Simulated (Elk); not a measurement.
# Ag2Pd3 in Elk: further runs, part 2 of 2

Elk 11.2.3 (patched build). The steps go on from the part before.

### 3 Relaxation of the atoms, PBE (the (0 0 1) slab of AgPd, cut from the database cell, not relaxed)

The input, elk.in:

```
tasks
  2

xctype
  20

rgkmax
  8.0

gmaxvr
  14.0

lmaxapw
  9

lmaxo
  8

nrmtscf
  1.5

nempty
  8

epspot
  1e-06

epsengy
  1e-05

maxscl
  120

stype
  3

swidth
  0.001837466

epsforce
  0.001

maxatpstp
  20

tforce
  .true.

maxlatvstp
  8

sppath
  './'

avec
  5.31784208152 0.00000000000 0.00000000000
  -2.65892104063 4.60538633594 0.00000000000
  0.00000000000 0.00000000000 46.02991421047

atoms
  2
  'Pd.in'
  3
  0.6666666700 0.3333333400 0.3079072855   0.000 0.000 0.000
  0.6666666700 0.3333333400 0.5000000000   0.000 0.000 0.000
  0.6666666700 0.3333333400 0.6920927145   0.000 0.000 0.000
  'Ag.in'
  2
  0.0000000000 0.0000000000 0.4039536427   0.000 0.000 0.000
  0.0000000000 0.0000000000 0.5960463573   0.000 0.000 0.000

ngridk
  7 7 1
```

The input, Pd.in:

```
 'Pd'                                       : spsymb
 'palladium'                                : spname
  -46.0000                                  : spzn
   193991.7927                              : spmass
  0.294884E-06    2.3600    40.2224    500    : rminsp, rmt, rmaxsp, nrmt
  14                                        : nstsp
   1   0   1   2.00000  T                   : nsp, lsp, ksp, occsp, spcore
   2   0   1   2.00000  T
   2   1   1   2.00000  T
   2   1   2   4.00000  T
   3   0   1   2.00000  T
   3   1   1   2.00000  T
   3   1   2   4.00000  T
   3   2   2   4.00000  T
   3   2   3   6.00000  T
   4   0   1   2.00000  F
   4   1   1   2.00000  F
   4   1   2   4.00000  F
   4   2   2   4.00000  F
   4   2   3   6.00000  F
   1                                        : apword
    0.1500   0  F                           : apwe0, apwdm, apwve
   0                                        : nlx
   6                                        : nlorb
   0   2                                    : lorbl, lorbord
    0.1500   0  F                           : lorbe0, lorbdm, lorbve
    0.1500   1  F
   1   2                                    : lorbl, lorbord
    0.1500   0  F                           : lorbe0, lorbdm, lorbve
    0.1500   1  F
   2   2                                    : lorbl, lorbord
    0.1500   0  F                           : lorbe0, lorbdm, lorbve
    0.1500   1  F
   0   2                                    : lorbl, lorbord
    0.1500   0  F                           : lorbe0, lorbdm, lorbve
   -3.1379   0  T
   1   2                                    : lorbl, lorbord
    0.1500   0  F                           : lorbe0, lorbdm, lorbve
   -1.8352   0  T
   2   2                                    : lorbl, lorbord
    0.1500   0  F                           : lorbe0, lorbdm, lorbve
   -0.1522   0  T
```

The input, Ag.in:

```
 'Ag'                                       : spsymb
 'silver'                                   : spname
  -47.0000                                  : spzn
   196631.6998                              : spmass
  0.291730E-06    2.3600    45.2731    600    : rminsp, rmt, rmaxsp, nrmt
  15                                        : nstsp
   1   0   1   2.00000  T                   : nsp, lsp, ksp, occsp, spcore
   2   0   1   2.00000  T
   2   1   1   2.00000  T
   2   1   2   4.00000  T
   3   0   1   2.00000  T
   3   1   1   2.00000  T
   3   1   2   4.00000  T
   3   2   2   4.00000  T
   3   2   3   6.00000  T
   4   0   1   2.00000  F
   4   1   1   2.00000  F
   4   1   2   4.00000  F
   4   2   2   4.00000  F
   4   2   3   6.00000  F
   5   0   1   1.00000  F
   1                                        : apword
    0.1500   0  F                           : apwe0, apwdm, apwve
   0                                        : nlx
   6                                        : nlorb
   0   2                                    : lorbl, lorbord
    0.1500   0  F                           : lorbe0, lorbdm, lorbve
    0.1500   1  F
   1   2                                    : lorbl, lorbord
    0.1500   0  F                           : lorbe0, lorbdm, lorbve
    0.1500   1  F
   2   2                                    : lorbl, lorbord
    0.1500   0  F                           : lorbe0, lorbdm, lorbve
    0.1500   1  F
   0   2                                    : lorbl, lorbord
    0.1500   0  F                           : lorbe0, lorbdm, lorbve
   -3.4920   0  T
   1   2                                    : lorbl, lorbord
    0.1500   0  F                           : lorbe0, lorbdm, lorbve
   -2.0961   0  T
   2   2                                    : lorbl, lorbord
    0.1500   0  F                           : lorbe0, lorbdm, lorbve
   -0.2735   0  T
```

Potentials or basis: APW+lo.

Launch:

```bash
OMP_NUM_THREADS=8 elk
```

INFO.OUT:

```text
┌─────────────────────────┐
│ Elk code version 11.2.3 │
└─────────────────────────┘

All units are atomic (Hartree, Bohr, etc.)

┌───────────────────────────────────────────────────┐
│ Geometry optimisation run resuming from STATE.OUT │
└───────────────────────────────────────────────────┘

Lattice vectors :
   5.317842082       0.000000000       0.000000000
  -2.658921041       4.605386336       0.000000000
   0.000000000       0.000000000       46.02991421

Reciprocal lattice vectors :
   1.181529126      0.6821561590      -0.000000000
   0.000000000       1.364312318       0.000000000
   0.000000000      -0.000000000      0.1365022163

Unit cell volume      :    1127.305614
Brillouin zone volume :   0.2200381248

Muffin-tin inner radius fraction :   0.1000000000E-01

Nuclei treated as point charges

Species : 1 (Pd)
 parameters loaded from : Pd.in
 name : palladium
 nuclear charge    :   -46.00000000
 electronic charge :    46.00000000
 atomic mass :    193991.7927
 muffin-tin radius :    2.360000000
 number of radial points in muffin-tin :    749
 inner part over the whole radius :   0.9852640273E-02
 number on inner part of muffin-tin    :    537
 approximate nuclear radius :   0.8586907259E-04
 number of mesh points to nuclear radius :    280
 atomic positions (lattice), magnetic fields (Cartesian) :
  1 :   0.66666667  0.33333334  0.90425462    0.00000000  0.00000000  0.00000000
  2 :   0.66666667  0.33333334  0.09647748    0.00000000  0.00000000  0.00000000
  3 :   0.66666667  0.33333334  0.28870033    0.00000000  0.00000000  0.00000000

Species : 2 (Ag)
 parameters loaded from : Ag.in
 name : silver
 nuclear charge    :   -47.00000000
 electronic charge :    47.00000000
 atomic mass :    196631.6998
 muffin-tin radius :    2.360000000
 number of radial points in muffin-tin :    897
 inner part over the whole radius :   0.9993382027E-02
 number on inner part of muffin-tin    :    644
 approximate nuclear radius :   0.8648227117E-04
 number of mesh points to nuclear radius :    336
 atomic positions (lattice), magnetic fields (Cartesian) :
  1 :   0.00000000  0.00000000  0.00000000    0.00000000  0.00000000  0.00000000
[... 178 lines left out ...]
 electron-nuclear            :     -85758.445396695
 Madelung                    :     -31257.997957372
 xc potential                :     -954.25308361603
 exchange                    :     -719.12027532678
 correlation                 :     -12.401006010743
 electron entropic           :    -0.93930221019030E-03
 total energy                :     -25775.716185011
[... 11 lines left out ...]
 valence                     :    92.00000000
 interstitial                :    7.997303542
 muffin-tins (core leakage)
  species : 1 (Pd)
   atom 1                    :    44.36959311     ( -0.2275826429E-05)
   atom 2                    :    44.41480137     ( -0.2275790539E-05)
   atom 3                    :    44.36959311     ( -0.2275826429E-05)
  species : 2 (Ag)
   atom 1                    :    45.42435443     ( -0.1112794365E-05)
   atom 2                    :    45.42435443     ( -0.1112794365E-05)
 total in muffin-tins        :    224.0026965
 total calculated charge     :    231.9992957
 total charge                :    232.0000000
 error                       :   0.7043222998E-03

RMS change in Kohn-Sham potential (target) :   0.1678223597E-06 (  0.1000000000E-05)
Absolute change in total energy (target)   :   0.2688666427E-05 (  0.1000000000E-04)

Convergence targets achieved

┌──────────────────┐
│ Loop number : 17 │
└──────────────────┘

Energies :
 Fermi                       :     0.40616557629003E-01
 sum of occupied eigenvalues :     -15464.269111283
 electron kinetic            :      26937.623986514
 core electron kinetic       :      26027.898973207
 Coulomb                     :     -51981.817971799
 Coulomb potential           :     -41447.640021689
 nuclear-nuclear             :      11597.906630526
 electron-nuclear            :     -85758.445404089
 Madelung                    :     -31257.997960955
 xc potential                :     -954.25307610748
 exchange                    :     -719.12027606176
 correlation                 :     -12.401006019776
 electron entropic           :    -0.93930396194526E-03
 total energy                :     -25775.716206671
[... 11 lines left out ...]
 valence                     :    92.00000000
 interstitial                :    7.997302976
 muffin-tins (core leakage)
  species : 1 (Pd)
   atom 1                    :    44.36959358     ( -0.2275828091E-05)
   atom 2                    :    44.41480119     ( -0.2275788084E-05)
   atom 3                    :    44.36959358     ( -0.2275828091E-05)
  species : 2 (Ag)
   atom 1                    :    45.42435434     ( -0.1112795530E-05)
   atom 2                    :    45.42435434     ( -0.1112795530E-05)
 total in muffin-tins        :    224.0026970
 total calculated charge     :    231.9992957
 total charge                :    232.0000000
 error                       :   0.7043224443E-03

┌──────────────────────────────┐
│ Self-consistent loop stopped │
└──────────────────────────────┘

Wrote STATE.OUT

Warning : forces can be off the total's slope at a low rgkmax or by a GGA

Forces :
 species :    1 (Pd)
  atom :    1
   Hellmann-Feynman          :     0.00000000   -0.00000000    0.14978038
   IBS                       :     0.00000000    0.00000000   -0.15066845
   total force               :     0.00000000   -0.00000000   -0.00088807
   total magnitude           :     0.00088807
  atom :    2
   Hellmann-Feynman          :     0.00000000    0.00000000    0.00000000
   IBS                       :     0.00000000   -0.00000000    0.00000000
   total force               :     0.00000000    0.00000000    0.00000000
   total magnitude           :     0.00000000
  atom :    3
   Hellmann-Feynman          :     0.00000000   -0.00000000   -0.14978038
   IBS                       :     0.00000000    0.00000000    0.15066845
   total force               :     0.00000000   -0.00000000    0.00088807
   total magnitude           :     0.00088807
 species :    2 (Ag)
  atom :    1
   Hellmann-Feynman          :    -0.00000000    0.00000000   -0.16078974
   IBS                       :     0.00000000   -0.00000000    0.15984130
   total force               :    -0.00000000   -0.00000000   -0.00094845
   total magnitude           :     0.00094845
  atom :    2
   Hellmann-Feynman          :    -0.00000000    0.00000000    0.16078974
   IBS                       :     0.00000000   -0.00000000   -0.15984130
   total force               :    -0.00000000   -0.00000000    0.00094845
   total magnitude           :     0.00094845
```

stdout:

```text
┌─────────────────────────────────┐
│ Elk code version 11.2.3 started │
└─────────────────────────────────┘

Info(readinput): the functional depends on the density's gradient
 twice the muffin-tin radial points are taken where nrmtscf is not given

┌──────────────────┐
│ Current task : 2 │
└──────────────────┘

Info(findsymcrys): atomic basis shift (lattice) :
   0.000000000       0.000000000      0.5960463573
See GEOMETRY.OUT for new atomic positions
Info(geomopt): atomic position optimisation step : 1

Info(geomopt): atomic position optimisation step : 2

Info(findsymcrys): atomic basis shift (lattice) :
   0.000000000       0.000000000      0.1074549632E-04
See GEOMETRY.OUT for new atomic positions

Info(geomopt): atomic position optimisation step : 3

Info(findsymcrys): atomic basis shift (lattice) :
   0.000000000       0.000000000      0.4250688087E-04
See GEOMETRY.OUT for new atomic positions

Info(geomopt): atomic position optimisation step : 4
[... 17 lines left out ...]
Info(geomopt): atomic position optimisation step : 7

Info(findsymcrys): atomic basis shift (lattice) :
   0.000000000       0.000000000      0.8263082697E-04
See GEOMETRY.OUT for new atomic positions

Info(geomopt): atomic position optimisation step : 8

Info(findsymcrys): atomic basis shift (lattice) :
   0.000000000       0.000000000      0.7913229618E-04
See GEOMETRY.OUT for new atomic positions

┌──────────────────┐
│ Elk code stopped │
└──────────────────┘
```

EQATOMS.OUT:

```text
Species :    1 (Pd)
 atom    1 is equivalent to atom(s)
   1   3
 atom    2 is equivalent to atom(s)
   2
 atom    3 is equivalent to atom(s)
   1   3

Species :    2 (Ag)
 atom    1 is equivalent to atom(s)
   1   2
 atom    2 is equivalent to atom(s)
   1   2
```

Wall time 10 min (8 threads of Arm Neoverse N1, shared host); peak memory 0.67 GiB.

What came out:

- Free energy: -701392.9695 eV
- Energy gained by relaxing: 0.5 meV/atom
- Ionic steps: 8
- Largest force after relaxing: 0.049 eV/Å
- Band gap on the k mesh: none (metal or under the smearing width)
- Density of states at the Fermi level: 3.34 states/eV per cell

Forces in eV/Å, atoms in the order of the input:
```
Pd   0.000  0.000 -0.046
Ag   0.000  0.000 -0.049
Pd   0.000  0.000  0.000
Ag   0.000  0.000  0.049
Pd   0.000  0.000  0.046
```

The path:
| step | energy change (eV) | largest force (eV/Å) |
| --- | --- | --- |
| 1 | 0.0000 | 0.1272 |
| 2 | -0.0002 | 0.1244 |
| 3 | -0.0005 | 0.1155 |
| 4 | -0.0009 | 0.1034 |
| 5 | -0.0012 | 0.0891 |
| 6 | -0.0016 | 0.0739 |
| 7 | -0.0020 | 0.0599 |
| 8 | -0.0026 | 0.0488 |

Final structure:
```xyz
5
Lattice="2.8141 0.0000 0.0000 -1.4070 2.4371 0.0000 0.0000 0.0000 24.3580" Properties=species:S:1:pos:R:3 pbc="T T T"
Pd    1.4070    0.8124    7.5073
Ag    0.0000    0.0000    9.8395
Pd    1.4070    0.8124   12.1895
Ag    0.0000    0.0000   14.5395
Pd    1.4070    0.8124   16.8717
```

Caveat: the k mesh is coarse (spacing up to 0.37 Å⁻¹), so the values aren't converged; with lmaxo under 10 this program's forces and energies of distorted or low-symmetry cells aren't converged; forces at this basis size can be off by some per cent.
